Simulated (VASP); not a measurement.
# ZnCdSe2: band structure with PBE

Crystal: ZnCdSe2.

```
Cd Se Zn
1.0
     4.15045    0.00000    0.00000
     0.00000    4.15045    0.00000
     0.00000    0.00000    5.96197
Cd Se Zn
1 2 1
Direct
  0.00000 0.00000 0.00000
  0.50000 0.00000 0.27392
  0.00000 0.50000 0.72608
  0.50000 0.50000 0.50000
```

The cell comes from a database or a generator and needn't be the stable form of this composition.

| Item | Value |
| --- | --- |
| Program | VASP 6.6.1 |
| Task | band structure |
| Functional | PBE |
| Potentials or basis | VASP PAW PBE potentials, release 64 (Cd, Se, Zn) |
| Cutoff | 600 eV |
| k mesh | 5 × 5 × 4 |
| Occupations | fermi-dirac, width 0.05 eV |
| Spin | no spin polarisation |
| Further INCAR settings | ALGO = Normal; EDIFF = 1e-06 |

The band gap on the k mesh is 0.78 eV, direct. The band gap along the path is 0.78 eV, direct.

Levels at the corners of the path, in eV from the valence-band top:
```tsv
point	band 14	band 15	band 16	band 17	band 18	band 19	band 20	band 21	band 22
Γ	-2.03	-2.03	-0.16	0.00	0.00	0.78	3.17	3.57	5.88
X	-3.62	-2.50	-2.11	-1.07	-0.62	3.57	4.12	5.71	5.77
X	-3.62	-2.50	-2.11	-1.07	-0.62	3.57	4.12	5.71	5.77
M	-4.00	-2.13	-2.00	-2.00	-1.89	3.03	3.03	3.25	3.86
M	-4.00	-2.13	-2.00	-2.00	-1.89	3.03	3.03	3.25	3.86
Γ	-2.03	-2.03	-0.16	0.00	0.00	0.78	3.17	3.57	5.88
Γ	-2.03	-2.03	-0.16	0.00	0.00	0.78	3.17	3.57	5.88
Z	-2.78	-1.42	-1.42	-0.85	-0.85	3.27	3.66	4.09	4.16
Z	-2.78	-1.42	-1.42	-0.85	-0.85	3.27	3.66	4.09	4.16
R	-4.60	-1.06	-0.87	-0.81	-0.57	2.28	2.43	5.95	6.42
R	-4.60	-1.06	-0.87	-0.81	-0.57	2.28	2.43	5.95	6.41
A	-3.76	-2.58	-2.39	-2.39	-2.39	4.96	5.28	5.28	5.35
A	-3.76	-2.58	-2.39	-2.39	-2.39	4.96	5.28	5.28	5.35
Z	-2.78	-1.42	-1.42	-0.85	-0.85	3.27	3.66	4.09	4.16
X	-3.62	-2.50	-2.11	-1.07	-0.62	3.57	4.12	5.71	5.77
R	-4.60	-1.06	-0.87	-0.81	-0.57	2.28	2.43	5.95	6.40
M	-4.00	-2.13	-2.00	-2.00	-1.89	3.03	3.03	3.25	3.86
A	-3.76	-2.58	-2.39	-2.39	-2.39	4.96	5.28	5.28	5.35
```

Run time: 4.8 min on 1 thread of AMD EPYC 7R13 Processor (Zen 3) (shared host), peak memory 0.62 GiB.

Caveat: the log is that of the step along the path at fixed density, whose energy, stress, charges and moments have no meaning. A hybrid or GW would open this gap; PBE tends to underestimate it.
